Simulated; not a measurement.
# ThCu2P2 (P-3m1): response to moved atoms and strain

Aim: move atoms of ThCu2P2 (P-3m1) or strain its cell, and read the forces, the stress and the rise in energy.

Method: DFT PBE, scalar-relativistic, plane waves, PAW.

3 further runs of the same task are left out: 2 that didn't finish, 1 set aside as unsound or not needed.

## (1) The structure to begin with

It takes space group P-3m1 (No. 164, trigonal). Conventional cell: a = 4.023 Å, b = 4.023 Å, c = 6.490 Å, α = 90.00°, β = 90.00°, γ = 120.00°. Around Th (site symmetry -3m) lie 6 P at 2.90 Å and 6 Cu at 3.30 Å. Cu (site symmetry 3m) has 4 P at 2.40 to 2.41 Å as nearest neighbours. Around P (site symmetry 3m) lie 4 Cu at 2.40 to 2.41 Å and 3 Th at 2.90 Å.

As a file:

```
Th Cu P
1.0
     4.02290    0.00000    0.00000
    -2.01145    3.48393    0.00000
     0.00000    0.00000    6.49026
Th Cu P
1 2 2
Direct
  0.00000 0.00000 0.00000
  0.33333 0.66667 0.63859
  0.66667 0.33333 0.36141
  0.33333 0.66667 0.26774
  0.66667 0.33333 0.73226
```

An earlier run at PBE left this cell at 18.193 Å³/atom and 0.01 GPa (8×8×6 mesh).

The changes: atom 2 (Cu) moved 0.12 Å along x; atom 4 (P) moved 0.08 Å along z; strain e1 = +0.01, atoms carried along; strain e4 = -0.02, atoms carried along; all atoms moved at random (σ = 0.03 Å), cell strained at random (1 %); all atoms moved at random (σ = 0.15 Å), cell strained at random (1 %).

## (2) Atom 2 (Cu) moved 0.12 Å along x

input.yaml reads:

```yaml
crystal:
  lattice:
    - [4.022896954, 0.0, 0.0]
    - [-2.011448477, 3.4839309589, 0.0]
    - [0.0, 0.0, 6.4902628349]
  atoms:
    - { symbol: Th, position: [0.0, 0.0, 0.0] }
    - { symbol: Cu, position: [0.3631625836, 0.6666666667, 0.6385894348] }
    - { symbol: Cu, position: [0.6666666667, 0.3333333333, 0.3614105652] }
    - { symbol: P, position: [0.3333333333, 0.6666666667, 0.2677436625] }
    - { symbol: P, position: [0.6666666667, 0.3333333333, 0.7322563375] }
basis:
  ecutwfc: 420
  ecutrho_ratio: 4
kpoints:
  mp_grid: { grid: [8, 8, 6] }
hamiltonian:
  xc: pbe
scf:
  occupations: { method: gaussian, width: 0.05 }
output:
  forces: true
  stress: true
  eigenvalues: true
  write_density: true
  write_potential: true
  elf: true
  volumetric_format: npy
```

The run is started by

```
dft run input.yaml --threads 4 --pin off --max-ram 8192MiB --backend cpu --events-out ev --progress --plain --runs-dir out
```

The log of the run, cut to the lines that bear on the results:

```text
Warning: RAYON_NUM_THREADS=4 ignored (pool sized by the plan → 4); use --threads N
[...]
Pseudopotentials: kind: paw
Pseudopotential: Th, paw, valence charge 12, recommended cutoff 420 eV (normal), Th.paw
Pseudopotential: Cu, paw, valence charge 19, recommended cutoff 420 eV (normal), Cu.paw
Pseudopotential: P, paw, valence charge 5, recommended cutoff 420 eV (normal), P.paw
Functional definition: PBE
[...]
Crystal: 5 atoms, lattice volume = 90.964 Å³
Basis set: ecut = 420 eV, 1785 PW (Γ), exchange–correlation on 54×54×90 points (8 copies of the dense FFT grid, shifted against one another)
Bands: 36, of which v1, the nominal top of the filled ones, is band 30 counted from 1 (29 counted from 0)
Symmetry: 1 space group operations
Space group: P1 (ITA 1), of the structure as read, at distance tolerance 4.5e-5 Å
k-points: 196 of 384 (time reversal used)
[...]
SCF iter   1: F=—  HF=-27999.299738 eV  |F-HF|=—  |Δ(HF+E_count)|=         —  Δρ=1.70e-3  dr2=1.41e-3  ethr=1.77e-3  ⟨swp⟩=6.6  Hψ=29532  notcnv=0
[...]
SCF iter   9: F=-27999.301341 eV  HF=-27999.301341 eV  |F-HF|=4.89e-9  |Δ(HF+E_count)|=   6.49e-8  Δρ=5.45e-6  dr2=2.22e-8  ethr=1.67e-10  ⟨swp⟩=13.8  Hψ=51671  notcnv=0
[...]
SCF converged after 9 iterations
Free energy (F): -27999.301341 eV
[...]
E sigma→0 (E₀):  -27999.301277 eV
Entropy (-TS):   -0.000128 eV (-0.026 meV/atom)
Fermi energy:    13.051118 eV
[...]
--- Forces (eV/Å), atoms counted from 1 ---
  atom   1  Th     0.02698718     0.00494635     0.01265612
  atom   2  Cu    -0.44013901     0.08848207    -0.05713108
  atom   3  Cu     0.02981620    -0.00388529    -0.00851040
  atom   4  P     -0.04431311     0.00081445     0.01388725
  atom   5  P      0.42764271    -0.09035695     0.03909760
[...]
--- Stress (GPa, compression-positive) ---
        0.423087      -0.318853       0.522687
       -0.318853       0.135128      -0.067839
        0.522687      -0.067839       0.142038
  P = ⅓ Tr σ = 0.2334 GPa (2.334 kbar)
--- Band table (eV; the first three rows and the last of 196) ---
[...]
```

It took 22 s on 4 threads of Arm Neoverse V2, shared host; peak memory 0.74 GiB.

This gives: volume 18.193 Å³/atom, pressure 0.23 GPa, gap on the mesh 0.06 eV.

Forces on the atoms, as numbers:

```tsv
atom	x (eV/Å)	y (eV/Å)	z (eV/Å)
Th1	0.027	0.005	0.013
Cu2	-0.440	0.088	-0.057
Cu3	0.030	-0.004	-0.009
P4	-0.044	0.001	0.014
P5	0.428	-0.090	0.039
```

Density in a lattice plane of the grid's cell (edges 4.02 and 6.49 Å, at 0.333 of the third edge), which holds Cu and P.

Values in e/Å³, 12 rows by 8 columns:
```
 0.21  0.29  0.27  0.20  0.24  0.32  0.30  0.22
 0.21  0.16  0.17  0.27  0.55  0.69  0.69  0.44
 0.25  0.16  0.19  0.36  0.69  0.14  0.36  0.61
 0.22  0.19  0.21  0.32  0.64  0.49  0.59  0.51
 0.14  0.14  0.16  0.19  0.34  0.52  0.46  0.25
 0.10  0.09  0.10  0.13  0.28  0.67  0.53  0.20
 0.15  0.13  0.13  0.19  1.56 17.49  9.54  0.58
 0.24  0.24  0.23  0.27  2.53 37.64 19.28  0.85
 0.26  0.31  0.30  0.25  0.45  1.77  1.22  0.31
 0.22  0.30  0.28  0.19  0.15  0.17  0.16  0.16
 0.21  0.37  0.33  0.17  0.10  0.09  0.09  0.11
 0.25  0.47  0.41  0.19  0.12  0.11  0.11  0.13
```
Columns run along the first of these edges and rows up along the second, over one cell in 8 and 12 even steps from the bottom left corner. Atoms in the plane (fractional): Cu at (0.67, 0.36), P at (0.67, 0.73).

ELF in the same plane.

Ten even steps from '0' (0.00) to '9' (0.86):
```
23543124677531
22222247899863
31112479999986
52123689633798
63234797100498
53223688200498
42222588755897
32112367899875
21111234555543
11111222222222
22222211233211
34443212487321
46665312699422
57776422355212
67777522222223
55555432222224
33333322233222
22332111222111
23443111122111
24653211333211
```
Columns run along the first of these edges and rows up along the second, over one cell in 14 and 20 even steps from the bottom left corner. Atoms in the plane (fractional): Cu at (0.67, 0.36), P at (0.67, 0.73).

Both are smooth fields of the valence electrons: close to the nuclei they are not physical.

Outside the cores ELF peaks at 0.84 on the P–Cu line, 0.9 Å from P; 0.83 in the shell around P, 0.9 Å from P; 0.83 beside P, off the lines to its neighbours, 1.0 Å from P.

## (3) Atom 4 (P) moved 0.08 Å along z

input.yaml reads:

```yaml
crystal:
  lattice:
    - [4.022896954, 0.0, 0.0]
    - [-2.011448477, 3.4839309589, 0.0]
    - [0.0, 0.0, 6.4902628349]
  atoms:
    - { symbol: Th, position: [0.0, 0.0, 0.0] }
    - { symbol: Cu, position: [0.3333333333, 0.6666666667, 0.6385894348] }
    - { symbol: Cu, position: [0.6666666667, 0.3333333333, 0.3614105652] }
    - { symbol: P, position: [0.3333333333, 0.6666666667, 0.2800698197] }
    - { symbol: P, position: [0.6666666667, 0.3333333333, 0.7322563375] }
basis:
  ecutwfc: 420
  ecutrho_ratio: 4
kpoints:
  mp_grid: { grid: [8, 8, 6] }
hamiltonian:
  xc: pbe
scf:
  occupations: { method: gaussian, width: 0.05 }
output:
  forces: true
  stress: true
  eigenvalues: true
```

The run is started by

```
dft run input.yaml --threads 4 --pin off --max-ram 8192MiB --backend cpu --events-out ev --progress --plain --runs-dir out
```

The log of the run, cut to the lines that bear on the results:

```text
Warning: RAYON_NUM_THREADS=4 ignored (pool sized by the plan → 4); use --threads N
[...]
[... 5 set-up lines as earlier in the session ...]
[...]
Crystal: 5 atoms, lattice volume = 90.964 Å³
Basis set: ecut = 420 eV, 1785 PW (Γ), exchange–correlation on 54×54×90 points (8 copies of the dense FFT grid, shifted against one another)
Bands: 36, of which v1, the nominal top of the filled ones, is band 30 counted from 1 (29 counted from 0)
Symmetry: 6 space group operations
Space group: P3m1 (ITA 156), of the structure as read, at distance tolerance 4.5e-5 Å
k-points: 50 of 384 (time reversal used)
[...]
SCF iter   1: F=—  HF=-27999.296810 eV  |F-HF|=—  |Δ(HF+E_count)|=         —  Δρ=1.72e-3  dr2=1.56e-3  ethr=1.77e-3  ⟨swp⟩=6.6  Hψ=7539  notcnv=0
[...]
SCF iter   9: F=-27999.298495 eV  HF=-27999.298495 eV  |F-HF|=3.90e-9  |Δ(HF+E_count)|=   2.64e-8  Δρ=6.32e-6  dr2=3.01e-8  ethr=1.67e-10  ⟨swp⟩=7.6  Hψ=6862  notcnv=0
[...]
SCF converged after 9 iterations
Free energy (F): -27999.298495 eV
[...]
E sigma→0 (E₀):  -27999.298317 eV
Entropy (-TS):   -0.000356 eV (-0.071 meV/atom)
Fermi energy:    13.080458 eV
[...]
--- Forces (eV/Å), atoms counted from 1 ---
  atom   1  Th     0.00000000     0.00000000     0.32952550
  atom   2  Cu     0.00000000     0.00000000     0.22656037
  atom   3  Cu     0.00000000    -0.00000000    -0.00680227
  atom   4  P      0.00000000     0.00000000    -0.73537164
  atom   5  P      0.00000000    -0.00000000     0.18610905
[...]
--- Stress (GPa, compression-positive) ---
       -0.568323       0.000000      -0.000000
        0.000000      -0.568323      -0.000000
       -0.000000      -0.000000       0.544488
  P = ⅓ Tr σ = -0.1974 GPa (-1.974 kbar)
--- Band table (eV; the first three rows and the last of 50) ---
[...]
```

Run time: 4.2 s. Hardware: 4 threads of Arm Neoverse V2, shared host; peak memory 0.45 GiB.

In short: volume 18.193 Å³/atom, pressure -0.20 GPa, a metal on this mesh.

Forces on the atoms, as numbers:

```tsv
atom	x (eV/Å)	y (eV/Å)	z (eV/Å)
Th1	0.000	0.000	0.330
Cu2	0.000	0.000	0.227
P4	0.000	0.000	-0.735
P5	0.000	0.000	0.186
```

## (4) Strain e1 = +0.01, atoms carried along

Edit input.yaml of step 3 so:

```diff
@@ -2,4 +2,4 @@
   lattice:
-    - [4.022896954, 0.0, 0.0]
-    - [-2.011448477, 3.4839309589, 0.0]
+    - [4.0631259235, 0.0, 0.0]
+    - [-2.0315629617, 3.4839309589, 0.0]
     - [0.0, 0.0, 6.4902628349]
@@ -9,3 +9,3 @@
     - { symbol: Cu, position: [0.6666666667, 0.3333333333, 0.3614105652] }
-    - { symbol: P, position: [0.3333333333, 0.6666666667, 0.2800698197] }
+    - { symbol: P, position: [0.3333333333, 0.6666666667, 0.2677436625] }
     - { symbol: P, position: [0.6666666667, 0.3333333333, 0.7322563375] }
```

The run is started by

```
dft run input.yaml --threads 4 --pin off --max-ram 8192MiB --backend cpu --events-out ev --progress --plain --runs-dir out
```

The log of the run, cut to the lines that bear on the results:

```text
Warning: RAYON_NUM_THREADS=4 ignored (pool sized by the plan → 4); use --threads N
[...]
[... 5 set-up lines as earlier in the session ...]
[...]
Crystal: 5 atoms, lattice volume = 91.874 Å³
Basis set: ecut = 420 eV, 1789 PW (Γ), exchange–correlation on 60×54×90 points (8 copies of the dense FFT grid, shifted against one another)
Bands: 36, of which v1, the nominal top of the filled ones, is band 30 counted from 1 (29 counted from 0)
Symmetry: 4 space group operations
Space group: C2/m (ITA 12), of the structure as read, at distance tolerance 4.5e-5 Å
k-points: 114 of 384
[...]
SCF iter   1: F=—  HF=-27999.319667 eV  |F-HF|=—  |Δ(HF+E_count)|=         —  Δρ=1.63e-3  dr2=1.28e-3  ethr=1.77e-3  ⟨swp⟩=6.6  Hψ=17181  notcnv=0
[...]
SCF iter   8: F=-27999.321258 eV  HF=-27999.321258 eV  |F-HF|=1.96e-9  |Δ(HF+E_count)|=   7.04e-8  Δρ=3.88e-6  dr2=1.65e-8  ethr=1.67e-10  ⟨swp⟩=6.3  Hψ=18204  notcnv=0
[...]
SCF converged after 8 iterations
Free energy (F): -27999.321258 eV
[...]
E sigma→0 (E₀):  -27999.321232 eV
Entropy (-TS):   -0.000052 eV (-0.010 meV/atom)
Fermi energy:    12.917804 eV
[...]
--- Forces (eV/Å), atoms counted from 1 ---
  atom   1  Th     0.00000000     0.00000000     0.00000000
  atom   2  Cu    -0.00000000    -0.01151946     0.01401076
  atom   3  Cu     0.00000000     0.01151946    -0.01401076
  atom   4  P      0.00000000     0.00534268    -0.03708898
  atom   5  P     -0.00000000    -0.00534268     0.03708898
[...]
--- Stress (GPa, compression-positive) ---
       -2.063568       0.000000       0.000000
        0.000000      -0.570441       0.234772
        0.000000       0.234772      -0.613621
  P = ⅓ Tr σ = -1.0825 GPa (-10.825 kbar)
--- Band table (eV; the first three rows and the last of 114) ---
[...]
```

Wall time 5.4 s (4 threads of Arm Neoverse V2, shared host); peak memory 0.61 GiB.

This gives: volume 18.375 Å³/atom, pressure -1.08 GPa, gap on the mesh 0.12 eV.

Forces on the atoms, as numbers:

```tsv
atom	x (eV/Å)	y (eV/Å)	z (eV/Å)
Cu2	0.000	-0.012	0.014
Cu3	0.000	0.012	-0.014
P4	0.000	0.005	-0.037
P5	0.000	-0.005	0.037
```

## (5) Strain e4 = -0.02, atoms carried along

Edit input.yaml of step 4 so:

```diff
@@ -2,5 +2,5 @@
   lattice:
-    - [4.0631259235, 0.0, 0.0]
-    - [-2.0315629617, 3.4839309589, 0.0]
-    - [0.0, 0.0, 6.4902628349]
+    - [4.022896954, 0.0, 0.0]
+    - [-2.011448477, 3.4839309589, -0.0348393096]
+    - [0.0, -0.0649026283, 6.4902628349]
   atoms:
```

The run is started by

```
dft run input.yaml --threads 4 --pin off --max-ram 8192MiB --backend cpu --events-out ev --progress --plain --runs-dir out
```

The log of the run, cut to the lines that bear on the results:

```text
Warning: RAYON_NUM_THREADS=4 ignored (pool sized by the plan → 4); use --threads N
[...]
[... 5 set-up lines as earlier in the session ...]
[...]
Crystal: 5 atoms, lattice volume = 90.955 Å³
Basis set: ecut = 420 eV, 1787 PW (Γ), exchange–correlation on 54×54×90 points (8 copies of the dense FFT grid, shifted against one another)
Bands: 36, of which v1, the nominal top of the filled ones, is band 30 counted from 1 (29 counted from 0)
[... 2 set-up lines as earlier in the session ...]
k-points: 114 of 384
[...]
SCF iter   1: F=—  HF=-27999.317924 eV  |F-HF|=—  |Δ(HF+E_count)|=         —  Δρ=1.67e-3  dr2=1.34e-3  ethr=1.77e-3  ⟨swp⟩=6.6  Hψ=17147  notcnv=0
[...]
SCF iter   8: F=-27999.319512 eV  HF=-27999.319512 eV  |F-HF|=1.12e-8  |Δ(HF+E_count)|=   9.68e-8  Δρ=6.24e-6  dr2=6.85e-8  ethr=1.67e-10  ⟨swp⟩=7.9  Hψ=19220  notcnv=0
[...]
SCF converged after 8 iterations
Free energy (F): -27999.319512 eV
[...]
E sigma→0 (E₀):  -27999.319422 eV
Entropy (-TS):   -0.000180 eV (-0.036 meV/atom)
Fermi energy:    13.042844 eV
[...]
--- Forces (eV/Å), atoms counted from 1 ---
  atom   1  Th     0.00000000     0.00000000     0.00000000
  atom   2  Cu     0.00000000    -0.04920602    -0.00020167
  atom   3  Cu     0.00000000     0.04920602     0.00020167
  atom   4  P      0.00000000     0.10285536     0.01380004
  atom   5  P      0.00000000    -0.10285536    -0.01380004
[...]
--- Stress (GPa, compression-positive) ---
       -0.501020       0.000000       0.000000
        0.000000       0.564295       1.357488
        0.000000       1.357488       0.097206
  P = ⅓ Tr σ = 0.0535 GPa (0.535 kbar)
--- Band table (eV; the first three rows and the last of 114) ---
[...]
```

It took 5.4 s on 4 threads of Arm Neoverse V2, shared host; peak memory 0.6 GiB.

Read off: volume 18.191 Å³/atom, pressure 0.05 GPa, gap on the mesh 0.03 eV.

Forces on the atoms, as numbers:

```tsv
atom	x (eV/Å)	y (eV/Å)	z (eV/Å)
Cu2	0.000	-0.049	0.000
Cu3	0.000	0.049	0.000
P4	0.000	0.103	0.014
P5	0.000	-0.103	-0.014
```

## (6) All atoms moved at random (σ = 0.03 Å), cell strained at random (1 %)

input.yaml reads:

```yaml
crystal:
  lattice:
    - [3.9713022677, 0.048010272, -0.0266581808]
    - [-1.9440730186, 3.4896008679, 0.0533526931]
    - [-0.0430084593, 0.0745605192, 6.4704656548]
  atoms:
    - { symbol: Th, position: [-0.0036351069, -0.0100692729, -0.0084431753] }
    - { symbol: Cu, position: [0.322958005, 0.6657449476, 0.6402049945] }
    - { symbol: Cu, position: [0.6611737156, 0.3211784164, 0.3628087329] }
    - { symbol: P, position: [0.3387087433, 0.6694097253, 0.2654797015] }
    - { symbol: P, position: [0.680794643, 0.3537361836, 0.7399497464] }
basis:
  ecutwfc: 420
  ecutrho_ratio: 4
kpoints:
  mp_grid: { grid: [8, 8, 6] }
hamiltonian:
  xc: pbe
scf:
  occupations: { method: gaussian, width: 0.05 }
output:
  forces: true
  stress: true
  eigenvalues: true
```

The run is started by

```
dft run input.yaml --threads 4 --pin off --max-ram 8192MiB --backend cpu --events-out ev --progress --plain --runs-dir out
```

The log of the run, cut to the lines that bear on the results:

```text
Warning: RAYON_NUM_THREADS=4 ignored (pool sized by the plan → 4); use --threads N
[...]
[... 5 set-up lines as earlier in the session ...]
[...]
Crystal: 5 atoms, lattice volume = 90.257 Å³
Basis set: ecut = 420 eV, 1769 PW (Γ), exchange–correlation on 54×54×90 points (8 copies of the dense FFT grid, shifted against one another)
Bands: 36, of which v1, the nominal top of the filled ones, is band 30 counted from 1 (29 counted from 0)
[... 2 set-up lines as earlier in the session ...]
k-points: 196 of 384 (time reversal used)
[...]
SCF iter   1: F=—  HF=-27999.206394 eV  |F-HF|=—  |Δ(HF+E_count)|=         —  Δρ=1.84e-3  dr2=2.30e-3  ethr=1.77e-3  ⟨swp⟩=6.5  Hψ=29779  notcnv=0
[...]
SCF iter   9: F=-27999.207878 eV  HF=-27999.207878 eV  |F-HF|=3.76e-8  |Δ(HF+E_count)|=   4.70e-8  Δρ=8.16e-6  dr2=4.05e-8  ethr=1.67e-10  ⟨swp⟩=7.2  Hψ=27036  notcnv=0
[...]
SCF converged after 9 iterations
Free energy (F): -27999.207878 eV
[...]
E sigma→0 (E₀):  -27999.207872 eV
Entropy (-TS):   -0.000012 eV (-0.002 meV/atom)
Fermi energy:    13.205724 eV
[...]
--- Forces (eV/Å), atoms counted from 1 ---
  atom   1  Th     0.09754598     0.43303000     0.89717474
  atom   2  Cu     0.16474060     0.24163193    -0.23340992
  atom   3  Cu     0.08957433     0.04510682    -0.02470870
  atom   4  P      0.03675824    -0.29269915     0.11693188
  atom   5  P     -0.38861231    -0.42706913    -0.75597016
[...]
--- Stress (GPa, compression-positive) ---
        3.832338      -2.176060       1.453383
       -2.176060       0.326010      -1.013745
        1.453383      -1.013745       1.139102
  P = ⅓ Tr σ = 1.7658 GPa (17.658 kbar)
--- Band table (eV; the first three rows and the last of 196) ---
[...]
```

Wall time 15 s (4 threads of Arm Neoverse V2, shared host); peak memory 0.71 GiB.

In short: volume 18.051 Å³/atom, pressure 1.77 GPa, gap on the mesh 0.16 eV.

Forces on the atoms, as numbers:

```tsv
atom	x (eV/Å)	y (eV/Å)	z (eV/Å)
Th1	0.098	0.433	0.897
Cu2	0.165	0.242	-0.233
Cu3	0.090	0.045	-0.025
P4	0.037	-0.293	0.117
P5	-0.389	-0.427	-0.756
```

## (7) All atoms moved at random (σ = 0.15 Å), cell strained at random (1 %)

input.yaml reads:

```yaml
crystal:
  lattice:
    - [4.0012468783, 0.0515966595, -0.017508235]
    - [-1.9559394213, 3.4865335283, -0.0222857508]
    - [-0.0282465717, -0.057824597, 6.4418963873]
  atoms:
    - { symbol: Th, position: [-0.0172582902, 0.0702497735, -0.0268167201] }
    - { symbol: Cu, position: [0.3276590564, 0.6750112411, 0.6456115372] }
    - { symbol: Cu, position: [0.6959732667, 0.2890816993, 0.3853875443] }
    - { symbol: P, position: [0.3788935896, 0.6284081162, 0.2499747724] }
    - { symbol: P, position: [0.6147323775, 0.3372491699, 0.7458428661] }
basis:
  ecutwfc: 420
  ecutrho_ratio: 4
kpoints:
  mp_grid: { grid: [8, 8, 6] }
hamiltonian:
  xc: pbe
scf:
  occupations: { method: gaussian, width: 0.05 }
output:
  forces: true
  stress: true
  eigenvalues: true
```

The run is started by

```
dft run input.yaml --threads 4 --pin off --max-ram 8192MiB --backend cpu --events-out ev --progress --plain --runs-dir out
```

The log of the run, cut to the lines that bear on the results:

```text
Warning: RAYON_NUM_THREADS=4 ignored (pool sized by the plan → 4); use --threads N
[...]
[... 5 set-up lines as earlier in the session ...]
[...]
Crystal: 5 atoms, lattice volume = 90.509 Å³
Basis set: ecut = 420 eV, 1779 PW (Γ), exchange–correlation on 54×54×90 points (8 copies of the dense FFT grid, shifted against one another)
Bands: 36, of which v1, the nominal top of the filled ones, is band 30 counted from 1 (29 counted from 0)
[... 2 set-up lines as earlier in the session ...]
k-points: 196 of 384 (time reversal used)
[...]
SCF iter   1: F=—  HF=-27998.322156 eV  |F-HF|=—  |Δ(HF+E_count)|=         —  Δρ=3.15e-3  dr2=1.42e-2  ethr=1.77e-3  ⟨swp⟩=6.3  Hψ=29941  notcnv=0
[...]
SCF iter   9: F=-27998.322407 eV  HF=-27998.322407 eV  |F-HF|=1.41e-8  |Δ(HF+E_count)|=   2.29e-7  Δρ=8.02e-6  dr2=5.98e-8  ethr=1.67e-10  ⟨swp⟩=6.7  Hψ=32105  notcnv=0
[...]
SCF converged after 9 iterations
Free energy (F): -27998.322407 eV
[...]
E sigma→0 (E₀):  -27998.322407 eV
Fermi energy:    13.128736 eV
[...]
--- Forces (eV/Å), atoms counted from 1 ---
  atom   1  Th     0.78731054    -2.17978206     1.95939265
  atom   2  Cu    -0.64442497     0.27775767    -0.93521886
  atom   3  Cu     0.15101545    -0.02102153    -0.35616061
  atom   4  P     -0.78943742     1.08071377     1.31766201
  atom   5  P      0.49557539     0.84231030    -1.98557633
[...]
--- Stress (GPa, compression-positive) ---
        7.868452      -0.906685       0.780863
       -0.906685       4.448375      -0.249342
        0.780863      -0.249342       6.401255
  P = ⅓ Tr σ = 6.2394 GPa (62.394 kbar)
--- Band table (eV; the first three rows and the last of 196) ---
[...]
```

Run time: 17 s. Hardware: 4 threads of Arm Neoverse V2, shared host; peak memory 0.72 GiB.

Read off: volume 18.102 Å³/atom, pressure 6.24 GPa, mesh gap 0.54 eV.

Forces on the atoms, as numbers:

```tsv
atom	x (eV/Å)	y (eV/Å)	z (eV/Å)
Th1	0.787	-2.180	1.959
Cu2	-0.644	0.278	-0.935
Cu3	0.151	-0.021	-0.356
P4	-0.789	1.081	1.318
P5	0.496	0.842	-1.986
```

## (8) The distortions side by side

| change | change of free energy (meV/atom) | largest force (eV/Å) | largest change of stress (GPa) |
| --- | --- | --- | --- |
| atom 2 (Cu) moved 0.12 Å along x | 5.17 | 0.453 | 0.52 |
| atom 4 (P) moved 0.08 Å along z | 5.74 | 0.735 | 0.56 |
| strain e1 = +0.01, atoms carried along | 1.19 | 0.037 | 2.06 |
| strain e4 = -0.02, atoms carried along | 1.54 | 0.104 | 1.36 |
| all atoms moved at random (σ = 0.03 Å), cell strained at random (1 %) | 23.87 | 1.001 | 3.84 |
| all atoms moved at random (σ = 0.15 Å), cell strained at random (1 %) | 200.96 | 3.035 | 7.88 |

Moving atom 2 by 0.12 Å meets a restoring force of 0.440 eV/Å along the move, a force constant of about 3.7 eV/Å². Moving atom 4 by 0.08 Å meets a restoring force of 0.742 eV/Å along the move, a force constant of about 9.3 eV/Å². The strain e1 = +0.01 changes that stress component by -2.06 GPa (compression positive), a ratio of 206 GPa; that is a secant over a finite strain with the atoms carried along, not the elastic constant. The strain e4 = -0.02 changes that stress component by +1.36 GPa (compression positive), a ratio of 68 GPa; that is a secant over a finite strain with the atoms carried along, not the elastic constant. No change lowers the energy by more than 0.5 meV/atom; other distortions weren't tried. Spin–orbit coupling is left out, though the cell holds Th; in elements this heavy it can shift levels and gaps by tenths of an eV.
